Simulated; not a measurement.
# TiS: equation of state

How stiff is TiS, and at what volume does the pressure vanish? The cell is scaled evenly, atoms carried along, and solved with LAPW, PAW and all-electron datasets made for the crystal.

Program: an electronic-structure code. Level of theory: DFT PBEsol, scalar-relativistic. These are calculated values, not measurements.

## Step 1: The system as given

Symmetry: P-6m2, No. 187, hexagonal system. The conventional cell has a = 3.267 Å, b = 3.267 Å, c = 3.217 Å, α = 90.00°, β = 90.00°, γ = 120.00°. Ti (site symmetry -6m2) has 6 S at 2.48 Å as nearest neighbours. Around S (site symmetry -6m2) lie 6 Ti at 2.48 Å.

Structure file:

```xyz
2
Lattice="3.2672 0.0000 0.0000 -1.6336 2.8295 0.0000 0.0000 0.0000 3.2171" Properties=species:S:1:pos:R:3 pbc="T T T"
Ti    1.6336    0.9432    0.0000
S     0.0000    0.0000    1.6085
```

Structure from a Materials Project entry, not relaxed further.

Atoms are numbered in the order of the input: Ti1, S2.

## Step 2: Volume × 0.9405, LAPW

Contents of input.yaml:

```yaml
crystal:
  lattice:
    - [3.2010424719, 0.0, 0.0]
    - [-1.600521236, 2.7721840993, 0.0]
    - [0.0, 0.0, 3.1519480118]
  atoms:
    - { symbol: Ti, position: [0.6666666667, 0.3333333333, 0.0] }
    - { symbol: S, position: [0.0, 0.0, 0.5] }
kpoints:
  mp_grid: { grid: [13, 13, 11] }
scf:
  occupations: { method: fermi_dirac, width: 0.05 }
hamiltonian:
  xc: pbesol
  pseudopotentials: { kind: all_electron, lapw: { basis_error: 0.00025 } }
output:
  forces: true
  stress: true
  eigenvalues: true
```

On the command line:

```bash
dft run input.yaml --threads 1 --pin off --max-ram 2048MiB --backend cpu --events-out ev --progress --plain --runs-dir out
```

Output (excerpt; [...] marks lines left out):

```text
LAPW: plane waves up to 8.849 Å⁻¹, error target 2.5e-4 eV per atom; small_component_spin mean_spin; S in spheres of 1.089 Å, 14 of its electrons in bands, Dirac shells []; Ti in spheres of 1.340 Å, 12 of its electrons in bands, Dirac shells []
[...]
Pseudopotentials: kind: all_electron
Pseudopotential: Ti, LAPW, valence charge 12, Koelling and Harmon's equation, gaussian nucleus
Pseudopotential: S, LAPW, valence charge 14, Koelling and Harmon's equation, gaussian nucleus
Functional definition: PBEsol
[...]
Crystal: 2 atoms, lattice volume = 27.970 Å³
Basis set: ecut = 298.3386044111153 eV, 327 PW (Γ), exchange–correlation at level 2
Bands: 17, of which v1, the nominal top of the filled ones, is band 13 counted from 1 (12 counted from 0)
Symmetry: 12 space group operations
Space group: P-6m2 (ITA 187), of the structure as read, at distance tolerance 3.0e-5 Å
k-points: 126 of 1859 (time reversal used)
[...]
SCF iter   1: F=—  HF=-34056.511729 eV  |F-HF|=—  |Δ(HF+E_count)|=         —  Δρ=2.72e-2  dr2=1.95e-1  ethr=7.50e-4  ⟨swp⟩=2.6  Hψ=15128  notcnv=0
[...]
the basis was enlarged: its passes take 1.7 MiB over the memory plan, 1 of 1 planned eigensolver slots
[...]
SCF iter   7: F=-34056.374265 eV  HF=-34056.374265 eV  |F-HF|=1.79e-9  |Δ(HF+E_count)|=   1.14e-7  Δρ=4.82e-6  dr2=3.83e-9  ethr=6.58e-10  ⟨swp⟩=2.7  Hψ=6290  notcnv=0
[...]
SCF converged after 7 iterations
Free energy (F): -34056.374265 eV
[...]
E sigma→0 (E₀):  -34056.372855 eV
Entropy (-TS):   -0.002819 eV (-1.409 meV/atom)
Fermi energy:    15.307717 eV
[...]
--- Forces (eV/Å), atoms counted from 1 ---
  atom   1  Ti    -0.00000000     0.00000000     0.00000000
  atom   2  S      0.00000000     0.00000000     0.00000000
[...]
--- Stress (GPa, compression-positive) ---
        3.355948       0.000000       0.000000
       -0.000000       3.355948       0.000000
        0.000000       0.000000       5.144884
  P = ⅓ Tr σ = 3.9523 GPa (39.523 kbar)
--- Band table (eV; the first three rows and the last of 126) ---
  k-point 0: bands = ["-190.9061", "-135.9602", "-135.9546", "-135.9546", "-41.4931", "-17.9269", "-17.7444", "-17.7444", "-0.7304", "12.1155", "12.1155", "12.6704", "12.9827", "16.7630", "16.7630", "18.2551", "18.2551"]
[...]
```

Wall time 21 s (1 thread of Intel Xeon Platinum 8488C (Sapphire Rapids), shared host); peak memory 0.51 GiB.

Result: pressure 3.95 GPa; no gap.

## Step 3: Volume × 0.9405, PAW

Edit input.yaml of step 2 so:

```diff
@@ -14,3 +14,3 @@
   xc: pbesol
-  pseudopotentials: { kind: all_electron, lapw: { basis_error: 0.00025 } }
+  pseudopotentials: { kind: paw }
 output:
@@ -19 +19,2 @@
   eigenvalues: true
+  efg: { contact_densities: true }
```

On the command line:

```bash
dft run input.yaml --threads 1 --pin off --max-ram 2048MiB --backend cpu --events-out ev --progress --plain --runs-dir out
```

Output (excerpt; [...] marks lines left out):

```text
[...]
Pseudopotentials: kind: paw
Pseudopotential: Ti, paw, valence charge 12, recommended cutoff 420 eV (normal)
Pseudopotential: S, paw, valence charge 6, recommended cutoff 420 eV (normal)
[... 1 set-up line as earlier in the session ...]
[...]
Crystal: 2 atoms, lattice volume = 27.970 Å³
Basis set: ecut = 420 eV, 551 PW (Γ), exchange–correlation on 48×48×48 points (8 copies of the dense FFT grid, shifted against one another)
Bands: 13, of which v1, the nominal top of the filled ones, is band 9 counted from 1 (8 counted from 0)
[... 2 set-up lines as earlier in the session ...]
k-points: 126 of 1859 (time reversal used)
[...]
SCF iter   1: F=—  HF=-3362.082498 eV  |F-HF|=—  |Δ(HF+E_count)|=         —  Δρ=9.62e-3  dr2=2.25e-2  ethr=1.77e-3  ⟨swp⟩=5.0  Hψ=8859  notcnv=0
[...]
--- Forces (eV/Å), atoms counted from 1 ---
  atom   1  Ti    -0.00000000     0.00000000     0.00000000
  atom   2  S     -0.00000000     0.00000000    -0.00000000
[...]
--- Stress (GPa, compression-positive) ---
        3.342038      -0.000000       0.000000
        0.000000       3.342038      -0.000000
        0.000000      -0.000000       5.122019
  P = ⅓ Tr σ = 3.9354 GPa (39.354 kbar)
--- PAW observables at the nuclei: V_zz in 10²¹ V/m², potentials from the cell's mean, atoms counted from 1 ---
  atom   1  Ti V_zz =    +0.389927   η = 0.0000   by run symmetry: allowed
            electrostatic potential = -2532.269872 V   contact ρ = 56635.038608 e/Å³
  atom   2  S  V_zz =    +0.416848   η = 0.0000   by run symmetry: allowed
            electrostatic potential = -1639.011572 V   contact ρ = 19697.010212 e/Å³
--- Band table (eV; the first three rows and the last of 126) ---
  k-point 0: bands = ["-42.3582", "-18.7922", "-18.6072", "-18.6072", "-1.5970", "11.2499", "11.2499", "11.8042", "12.1164", "15.8973", "15.8973", "17.3898", "17.3898"]
[...]
```

Run time: 3.9 s. Hardware: 1 thread of Intel Xeon Platinum 8488C (Sapphire Rapids), shared host; peak memory 0.52 GiB.

Result: pressure 3.94 GPa; no gap; Vzz Ti1 0.39 (η = 0.00), S2 0.42 (η = 0.00) (10²¹ V/m²).

## Step 4: Volume × 0.9405, crystal datasets

Edit input.yaml of step 3 so:

```diff
@@ -14,3 +14,3 @@
   xc: pbesol
-  pseudopotentials: { kind: paw }
+  pseudopotentials: { kind: all_electron, datasets: crystal }
 output:
```

On the command line:

```bash
dft run input.yaml --threads 1 --pin off --max-ram 2048MiB --backend cpu --events-out ev --progress --plain --runs-dir out
```

Output (excerpt; [...] marks lines left out):

```text
[...]
band count auto-derived: 11 (N_el = 10.0; filled up to band 5; 9 by the electrons, moments and atoms)
[...]
[... 1 set-up line as earlier in the session ...]
Pseudopotential: Ti, paw, valence charge 12, recommended cutoff 360 eV (normal), Koelling and Harmon's equation, gaussian nucleus
Pseudopotential: S, paw, valence charge 6, recommended cutoff 360 eV (normal), Koelling and Harmon's equation, gaussian nucleus
[... 1 set-up line as earlier in the session ...]
[...]
Crystal: 2 atoms, lattice volume = 27.970 Å³
Basis set: ecut = 360 eV, 405 PW (Γ), exchange–correlation on 40×40×40 points (8 copies of the dense FFT grid, shifted against one another)
Bands: 11, of which v1, the nominal top of the filled ones, is band 5 counted from 1 (4 counted from 0)
[... 2 set-up lines as earlier in the session ...]
k-points: 126 of 1859 (time reversal used)
[...]
--- Forces (eV/Å), atoms counted from 1 ---
  atom   1  Ti    -0.00000000     0.00000000     0.00000000
  atom   2  S     -0.00000000     0.00000000    -0.00000000
[...]
--- Stress (GPa, compression-positive) ---
        3.354365       0.000000       0.000000
       -0.000000       3.354365      -0.000000
        0.000000      -0.000000       5.142794
  P = ⅓ Tr σ = 3.9505 GPa (39.505 kbar)
  It holds what live shells' own plane waves past their cutoff add
--- PAW observables at the nuclei: V_zz in 10²¹ V/m², potentials from the cell's mean, atoms counted from 1 ---
  atom   1  Ti V_zz =    +0.511660   η = 0.0000   by run symmetry: allowed
            electrostatic potential = -2530.829849 V   contact ρ = 56681.985848 e/Å³
  atom   2  S  V_zz =    +0.413572   η = 0.0000   by run symmetry: allowed
            electrostatic potential = -1637.490223 V   contact ρ = 19714.945727 e/Å³
--- Band table (eV; the first three rows and the last of 126) ---
  k-point 0: bands = ["-0.7305", "12.1155", "12.1155", "12.6704", "12.9826", "16.7630", "16.7630", "18.2551", "18.2551"]
[...]
```

Wall time 14 s (1 thread of Intel Xeon Platinum 8488C (Sapphire Rapids), shared host); peak memory 0.71 GiB.

This run gives: pressure 3.95 GPa; no gap; Vzz Ti1 0.51 (η = 0.00), S2 0.41 (η = 0.00) (10²¹ V/m²).

## Step 5: Volume × 0.98, LAPW

Contents of input.yaml:

```yaml
crystal:
  lattice:
    - [3.2452428001, 0.0, 0.0]
    - [-1.6226214001, 2.8104627064, 0.0]
    - [0.0, 0.0, 3.1954704386]
  atoms:
    - { symbol: Ti, position: [0.6666666667, 0.3333333333, 0.0] }
    - { symbol: S, position: [0.0, 0.0, 0.5] }
kpoints:
  mp_grid: { grid: [13, 13, 11] }
scf:
  occupations: { method: fermi_dirac, width: 0.05 }
hamiltonian:
  xc: pbesol
  pseudopotentials: { kind: all_electron, lapw: { basis_error: 0.00025 } }
output:
  forces: true
  stress: true
  eigenvalues: true
```

On the command line:

```bash
dft run input.yaml --threads 1 --pin off --max-ram 2048MiB --backend cpu --events-out ev --progress --plain --runs-dir out
```

Output (excerpt; [...] marks lines left out):

```text
LAPW: plane waves up to 8.716 Å⁻¹, error target 2.5e-4 eV per atom; small_component_spin mean_spin; S in spheres of 1.102 Å, 14 of its electrons in bands, Dirac shells []; Ti in spheres of 1.360 Å, 12 of its electrons in bands, Dirac shells []
[...]
[... 4 set-up lines as earlier in the session ...]
[...]
Crystal: 2 atoms, lattice volume = 29.145 Å³
Basis set: ecut = 289.4429317067637 eV, 327 PW (Γ), exchange–correlation at level 2
Bands: 17, of which v1, the nominal top of the filled ones, is band 13 counted from 1 (12 counted from 0)
[... 1 set-up line as earlier in the session ...]
Space group: P-6m2 (ITA 187), of the structure as read, at distance tolerance 3.1e-5 Å
[...]
SCF iter   7: F=-34056.378014 eV  HF=-34056.378014 eV  |F-HF|=1.78e-9  |Δ(HF+E_count)|=   9.93e-8  Δρ=5.09e-6  dr2=5.08e-9  ethr=9.91e-10  ⟨swp⟩=2.4  Hψ=6140  notcnv=0
[...]
SCF converged after 7 iterations
Free energy (F): -34056.378014 eV
[...]
E sigma→0 (E₀):  -34056.376544 eV
Entropy (-TS):   -0.002940 eV (-1.470 meV/atom)
Fermi energy:    14.600888 eV
[...]
--- Forces (eV/Å), atoms counted from 1 ---
  atom   1  Ti    -0.00000000    -0.00000000     0.00000000
  atom   2  S      0.00000000    -0.00000000     0.00000000
[...]
--- Stress (GPa, compression-positive) ---
       -2.718729       0.000000       0.000000
        0.000000      -2.718729       0.000000
        0.000000       0.000000      -2.616972
  P = ⅓ Tr σ = -2.6848 GPa (-26.848 kbar)
--- Band table (eV; the first three rows and the last of 126) ---
  k-point 0: bands = ["-191.6201", "-136.6770", "-136.6708", "-136.6708", "-42.3138", "-18.7417", "-18.5669", "-18.5669", "-1.2179", "11.4559", "11.4559", "11.9203", "12.4035", "15.9602", "15.9602", "17.3461", "17.3461"]
[...]
```

Run time: 20 s. Hardware: 1 thread of Intel Xeon Platinum 8488C (Sapphire Rapids), shared host; peak memory 0.51 GiB.

Result: pressure -2.68 GPa; no gap.

## Step 6: Volume × 0.98, PAW

Edit input.yaml of step 5 so:

```diff
@@ -14,3 +14,3 @@
   xc: pbesol
-  pseudopotentials: { kind: all_electron, lapw: { basis_error: 0.00025 } }
+  pseudopotentials: { kind: paw }
 output:
@@ -19 +19,2 @@
   eigenvalues: true
+  efg: { contact_densities: true }
```

On the command line:

```bash
dft run input.yaml --threads 1 --pin off --max-ram 2048MiB --backend cpu --events-out ev --progress --plain --runs-dir out
```

Output (excerpt; [...] marks lines left out):

```text
[...]
[... 4 set-up lines as earlier in the session ...]
[...]
Crystal: 2 atoms, lattice volume = 29.145 Å³
Basis set: ecut = 420 eV, 575 PW (Γ), exchange–correlation on 48×48×48 points (8 copies of the dense FFT grid, shifted against one another)
Bands: 13, of which v1, the nominal top of the filled ones, is band 9 counted from 1 (8 counted from 0)
[... 2 set-up lines as earlier in the session ...]
k-points: 126 of 1859 (time reversal used)
[...]
SCF iter   1: F=—  HF=-3362.086041 eV  |F-HF|=—  |Δ(HF+E_count)|=         —  Δρ=9.55e-3  dr2=2.32e-2  ethr=1.77e-3  ⟨swp⟩=5.0  Hψ=8852  notcnv=0
[...]
--- Forces (eV/Å), atoms counted from 1 ---
  atom   1  Ti    -0.00000000    -0.00000000     0.00000000
  atom   2  S     -0.00000000    -0.00000000     0.00000000
[...]
--- Stress (GPa, compression-positive) ---
       -2.729345       0.000000       0.000000
        0.000000      -2.729345       0.000000
        0.000000       0.000000      -2.635182
  P = ⅓ Tr σ = -2.6980 GPa (-26.980 kbar)
--- PAW observables at the nuclei: V_zz in 10²¹ V/m², potentials from the cell's mean, atoms counted from 1 ---
  atom   1  Ti V_zz =    +0.506753   η = 0.0000   by run symmetry: allowed
            electrostatic potential = -2531.367165 V   contact ρ = 56634.623448 e/Å³
  atom   2  S  V_zz =    +0.550162   η = 0.0000   by run symmetry: allowed
            electrostatic potential = -1638.249362 V   contact ρ = 19697.256544 e/Å³
--- Band table (eV; the first three rows and the last of 126) ---
  k-point 0: bands = ["-43.1438", "-19.5720", "-19.3947", "-19.3947", "-2.0493", "10.6255", "10.6255", "11.0893", "11.5725", "15.1297", "15.1297", "16.5161", "16.5161"]
[...]
```

Run time: 3.9 s. Hardware: 1 thread of Intel Xeon Platinum 8488C (Sapphire Rapids), shared host; peak memory 0.52 GiB.

Read from it: pressure -2.70 GPa; no gap; Vzz Ti1 0.51 (η = 0.00), S2 0.55 (η = 0.00) (10²¹ V/m²).

## Step 7: Volume × 1.02, LAPW

Contents of input.yaml:

```yaml
crystal:
  lattice:
    - [3.2888083047, 0.0, 0.0]
    - [-1.6444041523, 2.84819154, 0.0]
    - [0.0, 0.0, 3.238367778]
  atoms:
    - { symbol: Ti, position: [0.6666666667, 0.3333333333, 0.0] }
    - { symbol: S, position: [0.0, 0.0, 0.5] }
kpoints:
  mp_grid: { grid: [13, 13, 11] }
scf:
  occupations: { method: fermi_dirac, width: 0.05 }
hamiltonian:
  xc: pbesol
  pseudopotentials: { kind: all_electron, lapw: { basis_error: 0.00025 } }
output:
  forces: true
  stress: true
  eigenvalues: true
```

On the command line:

```bash
dft run input.yaml --threads 1 --pin off --max-ram 2048MiB --backend cpu --events-out ev --progress --plain --runs-dir out
```

Output (excerpt; [...] marks lines left out):

```text
LAPW: plane waves up to 8.591 Å⁻¹, error target 2.5e-4 eV per atom; small_component_spin mean_spin; S in spheres of 1.116 Å, 14 of its electrons in bands, Dirac shells []; Ti in spheres of 1.379 Å, 12 of its electrons in bands, Dirac shells []
[...]
[... 4 set-up lines as earlier in the session ...]
[...]
Crystal: 2 atoms, lattice volume = 30.334 Å³
Basis set: ecut = 281.17305363332605 eV, 327 PW (Γ), exchange–correlation at level 2
Bands: 17, of which v1, the nominal top of the filled ones, is band 13 counted from 1 (12 counted from 0)
[... 2 set-up lines as earlier in the session ...]
[...]
SCF iter   7: F=-34056.337361 eV  HF=-34056.337361 eV  |F-HF|=4.07e-10  |Δ(HF+E_count)|=   7.64e-8  Δρ=5.61e-6  dr2=7.70e-9  ethr=1.49e-9  ⟨swp⟩=2.0  Hψ=6079  notcnv=0
[...]
SCF converged after 7 iterations
Free energy (F): -34056.337361 eV
[...]
E sigma→0 (E₀):  -34056.335822 eV
Entropy (-TS):   -0.003078 eV (-1.539 meV/atom)
Fermi energy:    13.934463 eV
[...]
--- Forces (eV/Å), atoms counted from 1 ---
  atom   1  Ti    -0.00000000    -0.00000000     0.00000000
  atom   2  S      0.00000000    -0.00000000     0.00000000
[...]
--- Stress (GPa, compression-positive) ---
       -7.643679      -0.000000       0.000000
       -0.000000      -7.643679       0.000000
        0.000000       0.000000      -8.907004
  P = ⅓ Tr σ = -8.0648 GPa (-80.648 kbar)
--- Band table (eV; the first three rows and the last of 126) ---
  k-point 0: bands = ["-192.2887", "-137.3480", "-137.3412", "-137.3412", "-43.0866", "-19.5091", "-19.3406", "-19.3406", "-1.6720", "10.8373", "10.8373", "11.2230", "11.8549", "15.2048", "15.2048", "16.4939", "16.4939"]
[...]
```

Wall time 20 s (1 thread of Intel Xeon Platinum 8488C (Sapphire Rapids), shared host); peak memory 0.5 GiB.

Read from it: pressure -8.06 GPa; no gap.

## Step 8: Volume × 1.02, PAW

Edit input.yaml of step 7 so:

```diff
@@ -14,3 +14,3 @@
   xc: pbesol
-  pseudopotentials: { kind: all_electron, lapw: { basis_error: 0.00025 } }
+  pseudopotentials: { kind: paw }
 output:
@@ -19 +19,2 @@
   eigenvalues: true
+  efg: { contact_densities: true }
```

On the command line:

```bash
dft run input.yaml --threads 1 --pin off --max-ram 2048MiB --backend cpu --events-out ev --progress --plain --runs-dir out
```

Output (excerpt; [...] marks lines left out):

```text
[...]
[... 4 set-up lines as earlier in the session ...]
[...]
Crystal: 2 atoms, lattice volume = 30.334 Å³
Basis set: ecut = 420 eV, 611 PW (Γ), exchange–correlation on 48×48×48 points (8 copies of the dense FFT grid, shifted against one another)
Bands: 13, of which v1, the nominal top of the filled ones, is band 9 counted from 1 (8 counted from 0)
[... 2 set-up lines as earlier in the session ...]
k-points: 126 of 1859 (time reversal used)
[...]
SCF iter   1: F=—  HF=-3362.045323 eV  |F-HF|=—  |Δ(HF+E_count)|=         —  Δρ=9.52e-3  dr2=2.46e-2  ethr=1.77e-3  ⟨swp⟩=5.0  Hψ=8877  notcnv=0
[...]
--- Forces (eV/Å), atoms counted from 1 ---
  atom   1  Ti    -0.00000000    -0.00000000     0.00000000
  atom   2  S      0.00000000    -0.00000000     0.00000000
[...]
--- Stress (GPa, compression-positive) ---
       -7.651939      -0.000000       0.000000
       -0.000000      -7.651939       0.000000
        0.000000       0.000000      -8.922096
  P = ⅓ Tr σ = -8.0753 GPa (-80.753 kbar)
--- PAW observables at the nuclei: V_zz in 10²¹ V/m², potentials from the cell's mean, atoms counted from 1 ---
  atom   1  Ti V_zz =    +0.617615   η = 0.0000   by run symmetry: allowed
            electrostatic potential = -2530.522360 V   contact ρ = 56634.219420 e/Å³
  atom   2  S  V_zz =    +0.677562   η = 0.0000   by run symmetry: allowed
            electrostatic potential = -1637.538261 V   contact ρ = 19697.524747 e/Å³
--- Band table (eV; the first three rows and the last of 126) ---
  k-point 0: bands = ["-43.8840", "-20.3068", "-20.1357", "-20.1357", "-2.4705", "10.0397", "10.0397", "10.4248", "11.0568", "14.4070", "14.4070", "15.6968", "15.6968"]
[...]
```

It took 4 s on 1 thread of Intel Xeon Platinum 8488C (Sapphire Rapids), shared host; peak memory 0.52 GiB.

In short: pressure -8.08 GPa; no gap; Vzz Ti1 0.62 (η = 0.00), S2 0.68 (η = 0.00) (10²¹ V/m²).

## Step 9: Volume × 1.06, LAPW

Contents of input.yaml:

```yaml
crystal:
  lattice:
    - [3.3312492219, 0.0, 0.0]
    - [-1.6656246109, 2.8849464525, 0.0]
    - [0.0, 0.0, 3.2801577779]
  atoms:
    - { symbol: Ti, position: [0.6666666667, 0.3333333333, 0.0] }
    - { symbol: S, position: [0.0, 0.0, 0.5] }
kpoints:
  mp_grid: { grid: [13, 13, 11] }
scf:
  occupations: { method: fermi_dirac, width: 0.05 }
hamiltonian:
  xc: pbesol
  pseudopotentials: { kind: all_electron, lapw: { basis_error: 0.00025 } }
output:
  forces: true
  stress: true
  eigenvalues: true
```

On the command line:

```bash
dft run input.yaml --threads 1 --pin off --max-ram 2048MiB --backend cpu --events-out ev --progress --plain --runs-dir out
```

Output (excerpt; [...] marks lines left out):

```text
LAPW: plane waves up to 8.474 Å⁻¹, error target 2.5e-4 eV per atom; small_component_spin mean_spin; S in spheres of 1.130 Å, 14 of its electrons in bands, Dirac shells []; Ti in spheres of 1.398 Å, 12 of its electrons in bands, Dirac shells []
[...]
[... 4 set-up lines as earlier in the session ...]
[...]
Crystal: 2 atoms, lattice volume = 31.524 Å³
Basis set: ecut = 273.56898121378873 eV, 327 PW (Γ), exchange–correlation at level 2
Bands: 17, of which v1, the nominal top of the filled ones, is band 13 counted from 1 (12 counted from 0)
[... 1 set-up line as earlier in the session ...]
Space group: P-6m2 (ITA 187), of the structure as read, at distance tolerance 3.2e-5 Å
[...]
SCF iter   7: F=-34056.260941 eV  HF=-34056.260941 eV  |F-HF|=4.91e-9  |Δ(HF+E_count)|=   4.00e-8  Δρ=6.50e-6  dr2=1.32e-8  ethr=2.19e-9  ⟨swp⟩=2.0  Hψ=6080  notcnv=0
[...]
SCF converged after 7 iterations
Free energy (F): -34056.260941 eV
[...]
E sigma→0 (E₀):  -34056.259322 eV
Entropy (-TS):   -0.003238 eV (-1.619 meV/atom)
Fermi energy:    13.312603 eV
[...]
--- Forces (eV/Å), atoms counted from 1 ---
  atom   1  Ti    -0.00000000    -0.00000000     0.00000000
  atom   2  S     -0.00000000    -0.00000000     0.00000000
[...]
--- Stress (GPa, compression-positive) ---
      -11.572862       0.000000       0.000000
        0.000000     -11.572862       0.000000
        0.000000       0.000000     -13.924867
  P = ⅓ Tr σ = -12.3569 GPa (-123.569 kbar)
--- Band table (eV; the first three rows and the last of 126) ---
  k-point 0: bands = ["-192.9080", "-137.9696", "-137.9622", "-137.9622", "-43.8063", "-20.2240", "-20.0605", "-20.0605", "-2.0912", "10.2631", "10.2631", "10.5812", "11.3405", "14.5013", "14.5013", "15.7032", "15.7032"]
[...]
```

Wall time 20 s (1 thread of Intel Xeon Platinum 8488C (Sapphire Rapids), shared host); peak memory 0.51 GiB.

Result: pressure -12.36 GPa; no gap.

[end of part 1 of 2]
